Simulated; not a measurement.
## AlN: the effect of functional

AlN:

```
Al N
1.0
     3.07093    0.00000    0.00000
    -1.53546    2.65950    0.00000
     0.00000    0.00000    4.91368
Al N
2 2
Direct
  0.66667 0.33333 0.50000
  0.33333 0.66667 0.00000
  0.66667 0.33333 0.88000
  0.33333 0.66667 0.38000
```

The cell isn't the ideal one: volume scaled by 0.96.

Alike in all runs:

- Program: an electronic-structure code
- Task: single point
- Potentials or basis: all-electron LAPW, scalar-relativistic
- Basis error allowed: 0.002 eV/atom
- k mesh: 10 × 10 × 6
- Occupations: fermi-dirac, width 0.05 eV
- Spin: no spin polarisation

```tsv
functional	cutoff	gap on the mesh (eV)	pressure (GPa)	largest force (eV/Å)
LDA	357 eV (chosen from the basis error)	4.60	3.9	0.15
PBEsol	356 eV (chosen from the basis error)	4.50	9.0	0.16
r2SCAN	356 eV (chosen from the basis error)	?	?	?
```

**Question.** What does the run with functional r2SCAN give?

**Answer.** gap on the mesh 5.27 eV; pressure 8.3 GPa; largest force 0.16 eV/Å.

A k mesh can miss the band edges.

Runs at the PBE level aren't shown here.

Wall times with 4 atoms in the input: PBEsol single point, 20 s; LDA single point, 20 s; r2SCAN single point, 25 s. They ran on 2 threads of AMD EPYC 7R43 (Zen 3). Each time covers all that its run computed. The hosts were shared, and the program was a development build.
